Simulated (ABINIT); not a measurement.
# Nb (Im-3m) in ABINIT: notebook, part 2 of 3

ABINIT 10.8.3 (patched build). Earlier steps stand in the parts before.

### 4 Band structure, PBEsol

Contents of run.abi:

```
# Datasets: ground state, then fixed potential
ndtset 2

# Pseudopotentials
pp_dirpath "./"
pseudos "Nb.upf"

# Structure
acell 3*1.0
rprim
    -3.1444097851     3.1444097851     3.1444097851
     3.1444097851    -3.1444097851     3.1444097851
     3.1444097851     3.1444097851    -3.1444097851
ntypat 1
znucl 41
natom 1
typat 1
xcart
     0.0000000000     0.0000000000     0.0000000000 Angstrom

# Plane-wave basis
ecut 41.0

# Exchange and correlation
ixc -116133

# Bands and occupations
occopt 3
tsmear 0.05 eV

# SCF cycle
nstep 100

# Output
iomode 3
prtwf 0
prteig 0
prtebands 0
prtden1 1

# Dataset 1
kptopt1 1
ngkpt1 11 11 11
nshiftk1 1
shiftk1 0.0 0.0 0.0
nband1 11
tolvrs1 1.0e-10

# Dataset 2: bands along G-H-N-G-P-H
iscf2 -2
getden2 1
nband2 17
nbdbuf2 4
tolwfr2 1.0e-11
kptopt2 -5
ndivsm2 5
prteig2 1
prtvol2 -3
kptbounds2
     0.0000000000     0.0000000000     0.0000000000
     0.5000000000    -0.5000000000     0.5000000000
     0.0000000000     0.0000000000     0.5000000000
     0.0000000000     0.0000000000     0.0000000000
     0.2500000000     0.2500000000     0.2500000000
     0.5000000000    -0.5000000000     0.5000000000
```

Potentials or basis: PseudoDojo NC SR PBEsol v0.4 stringent.

Launch:

```bash
$ abinit run.abi > log 2>&1
```

run.abo:

```text
.Version 10.8.3 of ABINIT
 DATASET    1 : space group Im -3 m (#229); Bravais cI (body-center cubic)
================================================================================
 Values of the parameters that define the memory need for DATASET  1.
     intxc =       0    ionmov =       0      iscf =       7    lmnmax =       6
     lnmax =       6     mgfft =      32  mpssoang =       3    mqgrid =    3001
     natom =       1  nloc_mem =       1    nspden =       1   nspinor =       1
    nsppol =       1      nsym =      48    n1xccc =    2501    ntypat =       1
    occopt =       3   xclevel =       2
       mpw =        1573          nfft =       32768          nkpt =          56
================================================================================
================================================================================

 DATASET    2 : space group Im -3 m (#229); Bravais cI (body-center cubic)
================================================================================
 Values of the parameters that define the memory need for DATASET  2.
     intxc =       0    ionmov =       0      iscf =      -2    lmnmax =       6
     lnmax =       6     mgfft =      32  mpssoang =       3    mqgrid =    3001
     natom =       1  nloc_mem =       1    nspden =       1   nspinor =       1
    nsppol =       1      nsym =      48    n1xccc =    2501    ntypat =       1
[... 486 lines left out ...]
  -1.48196   -0.58134   -0.57946   -0.57946    0.31069    0.52467    0.52467    0.53285
   0.60844    0.63759    1.05515    1.06083    1.06083    1.29413    1.44688    1.50436
   1.50436
 kpt#   3, nband= 17, wtk=  1.00000, kpt=  0.1429 -0.1429  0.1429 (reduced coord)
  -1.47976   -0.58975   -0.58379   -0.58379    0.35060    0.52515    0.52515    0.55281
   0.55826    0.65636    1.09930    1.12848    1.12848    1.14755    1.43554    1.43554
   1.52272
 kpt#   4, nband= 17, wtk=  1.00000, kpt=  0.2143 -0.2143  0.2143 (reduced coord)
  -1.47673   -0.59919   -0.59014   -0.59014    0.40029    0.50153    0.53605    0.53605
   0.58431    0.67449    1.05795    1.14667    1.18963    1.18963    1.36672    1.36672
   1.56051
 kpt#   5, nband= 17, wtk=  1.00000, kpt=  0.2857 -0.2857  0.2857 (reduced coord)
[... 89 lines left out ...]
   0.64906    0.88805    0.91408    0.91408    1.20721    1.20721    1.24068    1.52490
   1.58524
 kpt#  28, nband= 17, wtk=  1.00000, kpt=  0.4167 -0.2500  0.4167 (reduced coord)
  -1.47062   -0.61139   -0.61139   -0.59641    0.41915    0.41915    0.54127    0.66840
   0.66840    0.89362    0.89733    0.89733    1.21018    1.21018    1.29002    1.42186
   1.55609
 kpt#  29, nband= 17, wtk=  1.00000, kpt=  0.4583 -0.3750  0.4583 (reduced coord)
  -1.46917   -0.61050   -0.61050   -0.60609    0.39047    0.39047    0.64240    0.69690
   0.69690    0.86047    0.86047    0.87544    1.22005    1.24026    1.24026    1.34270
   1.66920
 kpt#  30, nband= 17, wtk=  1.00000, kpt=  0.5000 -0.5000  0.5000 (reduced coord)
  -1.46858   -0.61006   -0.61006   -0.61006    0.37987    0.37987    0.71386    0.71386
   0.71386    0.83864    0.83864    0.83864    1.17724    1.25670    1.25670    1.32026
   1.74763

== END DATASET(S) ==============================================================
================================================================================

 -outvars: echo values of variables after computation  --------
            acell      1.0000000000E+00  1.0000000000E+00  1.0000000000E+00 Bohr
           etotal1    -6.2251093853E+01
            fcart1    -0.0000000000E+00 -0.0000000000E+00 -0.0000000000E+00
            rprim     -3.1444097851E+00  3.1444097851E+00  3.1444097851E+00
                       3.1444097851E+00 -3.1444097851E+00  3.1444097851E+00
                       3.1444097851E+00  3.1444097851E+00 -3.1444097851E+00
           strten1     2.6150076360E-04  2.6150076360E-04  2.6150076360E-04
                       0.0000000000E+00  0.0000000000E+00  0.0000000000E+00
 Calculation completed.
```

What came out:

| Quantity | Value |
| --- | --- |
| Free energy | -1693.9386 eV |
| Pressure | -7.7 GPa |
| Band gap on the k mesh | none (metal or under the smearing width) |
| Valence electrons inside the program's atomic spheres | Nb 9.41 (radii [1.0584] Å) |

Levels at the corners of the path, in eV from the Fermi level:
| point | band 4 | band 5 | band 6 | band 7 | band 8 | band 9 |
| --- | --- | --- | --- | --- | --- | --- |
| Γ | -29.64 | -5.86 | 0.40 | 0.40 | 0.40 | 3.24 |
| H | -30.51 | -3.57 | -3.57 | 5.52 | 5.52 | 5.52 |
| N | -29.65 | -3.61 | -1.56 | 2.22 | 3.26 | 3.92 |
| Γ | -29.64 | -5.86 | 0.40 | 0.40 | 0.40 | 3.24 |
| P | -30.28 | -1.04 | -1.04 | -1.04 | 4.05 | 4.05 |
| H | -30.51 | -3.57 | -3.57 | 5.52 | 5.52 | 5.52 |

### 5 Band structure, BP86, spin-orbit coupling, no magnetisation

Contents of run.abi:

```
# Datasets: ground state, then fixed potential
ndtset 2

# Pseudopotentials
pp_dirpath "./"
pseudos "Nb.GGA_PBE-JTH.xml"

# Structure
acell 2.8820459413 2.8820459413 2.8820459413 Angstrom
rprim
    -0.5773502692     0.5773502692     0.5773502692
     0.5773502692    -0.5773502692     0.5773502692
     0.5773502692     0.5773502692    -0.5773502692
ntypat 1
znucl 41
natom 1
typat 1
xred
     0.0000000000     0.0000000000     0.0000000000

# Plane-wave basis
ecut 16.0
pawecutdg 32.0

# Exchange and correlation
ixc -106132

# Bands and occupations
occopt 3
tsmear 0.00183747

# Spin
nspinor 2
nspden 1
pawspnorb 1

# SCF cycle
nstep 100

# Output
iomode 3
prtwf 0
prteig 0
prtebands 0
enunit 1
prtden1 1

# Dataset 1
kptopt1 4
ngkpt1 11 11 11
nshiftk1 1
shiftk1 0.0 0.0 0.0
nband1 22
tolvrs1 1.0e-9

# Dataset 2: bands along G-H-N-G-P-H
iscf2 -2
getden2 1
nband2 34
nbdbuf2 8
tolwfr2 1.0e-11
kptopt2 -5
ndivsm2 8
prteig2 1
prtvol2 -3
kptbounds2
     0.0000000000     0.0000000000     0.0000000000
     0.5000000000    -0.5000000000     0.5000000000
     0.0000000000     0.0000000000     0.5000000000
     0.0000000000     0.0000000000     0.0000000000
     0.2500000000     0.2500000000     0.2500000000
     0.5000000000    -0.5000000000     0.5000000000
```

Potentials or basis: JTH PAW PBE v2.0.

Launch:

```bash
$ abinit run.abi > log 2>&1
```

run.abo:

```text
.Version 10.8.3 of ABINIT
 DATASET    1 : space group I4 3 2 (#211); Bravais cI (body-center cubic)
================================================================================
 Values of the parameters that define the memory need for DATASET  1.
     intxc =       0    ionmov =       0      iscf =      17    lmnmax =      18
     lnmax =       6     mgfft =      20  mpssoang =       3    mqgrid =    3001
     natom =       1  nloc_mem =       2    nspden =       1   nspinor =       2
    nsppol =       1      nsym =      24    n1xccc =       1    ntypat =       1
    occopt =       3   xclevel =       2
       mpw =         392          nfft =        8000          nkpt =          66
 PAW method is used; the additional fine FFT grid is defined by:
   mgfftf=        30    nfftf =     27000
================================================================================
================================================================================

 DATASET    2 : space group I4 3 2 (#211); Bravais cI (body-center cubic)
================================================================================
 Values of the parameters that define the memory need for DATASET  2.
     intxc =       0    ionmov =       0      iscf =      -2    lmnmax =      18
     lnmax =       6     mgfft =      20  mpssoang =       3    mqgrid =    3001
     natom =       1  nloc_mem =       2    nspden =       1   nspinor =       2
    nsppol =       1      nsym =      24    n1xccc =       1    ntypat =       1
    occopt =       3   xclevel =       2
       mpw =         394          nfft =        8000          nkpt =          48
 PAW method is used; the additional fine FFT grid is defined by:
   mgfftf=        30    nfftf =     27000
================================================================================
================================================================================

--------------------------------------------------------------------------------
------------- Echo of variables that govern the present computation ------------
--------------------------------------------------------------------------------
 -outvars: echo values of preprocessed input variables --------
[... 878 lines left out ...]

 Mean square residual over all n,k,spin=   42.794E-13; max=  99.969E-13
 reduced coordinates (array xred) for    1 atoms
       0.000000000000      0.000000000000      0.000000000000

 cartesian coordinates (angstrom) at end:
    1      0.00000000000000     0.00000000000000     0.00000000000000
 length scales=  5.446277511341  5.446277511341  5.446277511341 bohr
              =  2.882045941300  2.882045941300  2.882045941300 angstroms
 Eigenvalues (   eV  ) for nkpt=  48  k points:
 kpt#   1, nband= 34, wtk=  1.00000, kpt=  0.0000  0.0000  0.0000 (reduced coord)
 -40.90117  -40.90117  -17.68666  -17.68666  -15.54641  -15.54641  -15.54641  -15.54641
   7.70227    7.70227   13.82581   13.82581   13.82581   13.82581   13.93533   13.93533
  16.70441   16.70441   16.70441   16.70441   27.72265   27.72265   27.72265   27.72265
  27.72265   27.72265   38.33956   38.33956   38.33956   38.33956   40.51848   40.55936
  41.13375   41.13375
 kpt#   2, nband= 34, wtk=  1.00000, kpt=  0.0455 -0.0455  0.0455 (reduced coord)
 -40.89228  -40.89228  -17.70774  -17.70774  -15.57944  -15.57944  -15.56412  -15.56412
   7.86911    7.86911   13.80812   13.80812   13.85114   13.85114   13.96791   13.96791
  16.45808   16.45808   16.78788   16.78788   27.95371   27.95371   28.00837   28.00837
  28.00999   28.00999   36.39512   36.39512   38.61654   38.61654   40.53075   40.53075
  40.98079   40.98084
 kpt#   3, nband= 34, wtk=  1.00000, kpt=  0.0909 -0.0909  0.0909 (reduced coord)
 -40.86664  -40.86664  -17.76835  -17.76835  -15.67170  -15.67170  -15.61622  -15.61622
   8.34805    8.34805   13.77831   13.77831   13.84718   13.84718   14.16670   14.16670
  15.80277   15.80277   17.02298   17.02298   28.55454   28.55454   28.82519   28.82519
  28.83162   28.83162   33.63171   33.63171   39.44857   39.44857   39.89195   39.89195
[... 257 lines left out ...]
  33.17013   33.17013   33.18368   33.18368   33.22827   33.22827   36.22965   36.22965
  44.20616   44.20675
 kpt#  47, nband= 34, wtk=  1.00000, kpt=  0.4750 -0.4250  0.4750 (reduced coord)
 -40.52524  -40.52524  -18.45331  -18.45331  -16.46480  -16.46480  -16.43343  -16.43343
  10.05066   10.05066   10.05319   10.05319   18.07490   18.07490   18.71657   18.71657
  18.80437   18.80437   22.39033   22.39033   22.86661   22.86661   23.06249   23.06249
  32.03933   32.03933   33.63088   33.63088   33.63477   33.63477   35.56045   35.56045
  46.08940   46.40420
 kpt#  48, nband= 34, wtk=  1.00000, kpt=  0.5000 -0.5000  0.5000 (reduced coord)
 -40.51944  -40.51944  -18.46260  -18.46260  -16.45996  -16.45996  -16.45996  -16.45996
   9.94690    9.94690    9.94690    9.94690   18.88286   18.88286   18.88286   18.88286
  19.04559   19.04559   22.04942   22.04942   22.65069   22.65069   22.65069   22.65069
  31.59914   31.59914   33.81106   33.81106   33.81106   33.81106   35.33931   35.33931
  46.73432   47.05069

== END DATASET(S) ==============================================================
================================================================================

 -outvars: echo values of variables after computation  --------
            acell      5.4462775113E+00  5.4462775113E+00  5.4462775113E+00 Bohr
           etotal1    -5.7558908123E+01
            fcart1    -0.0000000000E+00 -0.0000000000E+00 -0.0000000000E+00
            rprim     -5.7735026920E-01  5.7735026920E-01  5.7735026920E-01
                       5.7735026920E-01 -5.7735026920E-01  5.7735026920E-01
                       5.7735026920E-01  5.7735026920E-01 -5.7735026920E-01
           strten1     8.1958839238E-05  8.1958839238E-05  8.1958839238E-05
                       0.0000000000E+00  0.0000000000E+00  0.0000000000E+00
 Calculation completed.
```

What came out:

| Quantity | Value |
| --- | --- |
| Free energy | -1566.2577 eV |
| Pressure | -2.4 GPa |
| Band gap on the k mesh | none (metal or under the smearing width) |
| Valence electrons inside the program's atomic spheres | Nb 10.15 (radii [1.1753] Å) |

Levels at the corners of the path, in eV from the Fermi level:
```
point  band 8  band 9  band 10  band 11  band 12  band 13  band 14  band 15  band 16  band 17
    Γ  -29.03   -5.79    -5.79     0.34     0.34     0.34     0.34     0.45     0.45     3.22
    H  -29.95   -3.54    -3.54    -3.54    -3.54     5.39     5.39     5.39     5.39     5.56
    N  -29.21   -3.57    -3.57    -1.57    -1.57     2.30     2.30     3.22     3.22     3.88
    Γ  -29.03   -5.79    -5.79     0.34     0.34     0.34     0.34     0.45     0.45     3.22
    P  -29.71   -1.12    -1.12    -0.98    -0.98    -0.98    -0.98     4.01     4.01     4.01
    H  -29.95   -3.54    -3.54    -3.54    -3.54     5.39     5.39     5.39     5.39     5.56
```

Caveat: the PAW data sets were made with another functional, which shifts forces and pressure a little.

(Part 2 of 3 ends here.)
